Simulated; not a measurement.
The system is CoCl2.

```
Co Cl
1.0
     3.54001    0.00000    0.00000
    -1.77001    3.06574    0.00000
     0.00000    0.00000    5.97251
Co Cl
1 2
Direct
  0.00000 0.00000 0.00000
  0.33333 0.66667 0.22174
  0.66667 0.33333 0.77826
```

The cell comes from a database or a generator and needn't be the stable form of this composition.

Base run:

- Program: an electronic-structure code
- Functional: r2SCAN
- Potentials or basis: built-in PAW
- Cutoff: 500 eV (not typed: the program's choice for these potentials)
- k mesh: 9 × 9 × 5
- Occupations: fermi-dirac, width 0.05 eV
- Spin: collinear spin, ferromagnetic start
- Starting moments: [2.0, 0.0, 0.0] μB
- Hubbard terms: Co d U = 6 eV

Its results: band gap on the k mesh 4.83 eV, direct; pressure 3.2 GPa; net moment 3.00 μB per cell; site moments Co +2.75; Cl +0.07 μB; largest force 0.374 eV/Å.

Problem. The run is repeated on the same cell with these changes: hubbard terms from Co d U = 6 eV to Co d U = 4 eV. What comes out?

Solution. Band gap on the k mesh 3.92 eV, indirect (least direct gap 3.96 eV); pressure 2.3 GPa; net moment 3.00 μB per cell; site moments Co +2.71; Cl +0.09 μB; largest force 0.250 eV/Å.

Caveats: the magnetic or orbital state may not be the lowest; odd divisions of the mesh miss points on the zone boundary, where band edges often lie, so the gap on the mesh can be too wide; a cell with one magnetic atom can't hold antiferromagnetic order, which such compounds often take; the PAW data sets come from PBE, with cores solved anew for the run's functional, which leaves a small shift of forces and pressure; the density of states is complete only up to the lowest level of the last band computed.

A k mesh can miss the band edges.

Time and hardware: two timed runs behind this (inputs of 3 atoms) took 1.9 min of wall time each, on 2 threads of Arm Neoverse V1. Launch command: `dft run input.yaml --threads 2 --pin off --max-ram 5632MiB --backend cpu --events-out ev --progress --plain --runs-dir out`. The hosts were shared, and the program was a development build.
